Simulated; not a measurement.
# Ag (P6_3/mmc): equation of state

Aim: energy against volume of Ag in PBEsol, for its equilibrium volume and stiffness.

Program: an electronic-structure code. These are calculated values, not measurements. Logs are shortened: lines on timing, memory, paths and dates and some standing lists are left out, and cuts for length are marked.

**1. Starting point**

Symmetry: P6_3/mmc, No. 194, hexagonal system. Conventional cell: a = 2.930 Å, b = 2.930 Å, c = 4.790 Å, α = 90.00°, β = 90.00°, γ = 120.00°. Ag (site symmetry -6m2) has 12 Ag at 2.93 Å as nearest neighbours.

This isn't the form of Ag at room conditions, which is fcc.

**2. Equation of state, PBEsol**

Potentials or basis: all-electron LAPW, scalar-relativistic.

No new run: the results of the series are fitted here.

What came out:

```
Equilibrium volume                        : 16.73 Å³/atom (rough: see the caveat)
Bulk modulus at fixed shape and positions : 117 GPa (rough)
```

Energy against volume, from the lowest point:
| volume (Å³/atom) | energy (meV/atom) |
| --- | --- |
| 16.738 | 0.00 |
| 17.094 | 2.81 |
| 17.450 | 10.41 |
| 17.806 | 22.17 |
| 18.162 | 37.52 |
| 18.518 | 55.97 |
| 18.875 | 77.10 |

Caveat: the minimum lies near or beyond the end of the volumes run; the cell was scaled at fixed shape and fractional positions, which overstates the stiffness of a crystal with free parameters, most of all of layers and chains.

The PBEsol equation of state behind this (2 atoms in its input) took 91 s on one thread of Arm Neoverse V1. The host was shared, so the time is rough. The program was a development build.
